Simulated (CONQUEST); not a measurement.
Crystal: Ti.

```xyz
4
Lattice="2.9500 0.0000 0.0000 0.0000 4.6800 0.0000 0.0000 0.0000 5.1095" Properties=species:S:1:pos:R:3 pbc="T T T"
Ti    0.0000    3.5100    1.7032
Ti    1.4750    3.5100    4.2580
Ti    0.0000    1.1700    3.4064
Ti    1.4750    1.1700    0.8516
```

* Program: CONQUEST 1.3
* Task: single point
* Functional: PBE
* Potentials or basis: PseudoDojo NC PBE, DZP, grid cutoff 150 Ha
* k mesh: 9 × 6 × 5
* Occupations: fermi-dirac, width 0.05 eV
* Spin: no spin polarisation

On this cell: pressure -0.2 GPa; largest force 0.004 eV/Å; band gap on the k mesh none (metal or under the smearing width).

The same run follows on a disturbed copy (atoms moved at random, drawn with an rms of 0.05 Å):

```
CELL_PARAMETERS angstrom
2.95000 0.00000 0.00000
0.00000 4.68000 0.00000
0.00000 0.00000 5.10955
ATOMIC_POSITIONS crystal
Ti 0.48380 0.74849 0.84308
Ti 0.98380 0.74849 0.34308
Ti 0.00392 0.24873 0.66899
Ti 0.50392 0.24873 0.16899
```

What does the disturbed cell give?

The energy (extrapolated to zero smearing) moves by +2.1 meV/atom; pressure -0.1 GPa; largest force 0.111 eV/Å; band gap on the k mesh none (metal or under the smearing width).

Forces on the atoms (eV/Å):
```
Ti   0.087  0.011 -0.068
Ti   0.087  0.011 -0.068
Ti  -0.086 -0.012  0.067
Ti  -0.086 -0.012  0.067
```

Stress tensor (GPa, compression positive):
```
-0.71  0.01  0.71
 0.01  0.00  0.03
 0.71  0.03  0.30
```

Caveats: the box holds several primitive cells, so bands are folded and the points are those of the box's own zone; the basis of atomic orbitals isn't converged, which shifts pressures, moduli and gaps.

Time and hardware: of two timed runs behind this (PBE single point), the shorter took 2.9 min of wall time and the longer 3.1 min, on one thread of AMD EPYC 7B13 (Zen 3). Launch command: `Conquest`. The hosts were shared, so the times are rough.
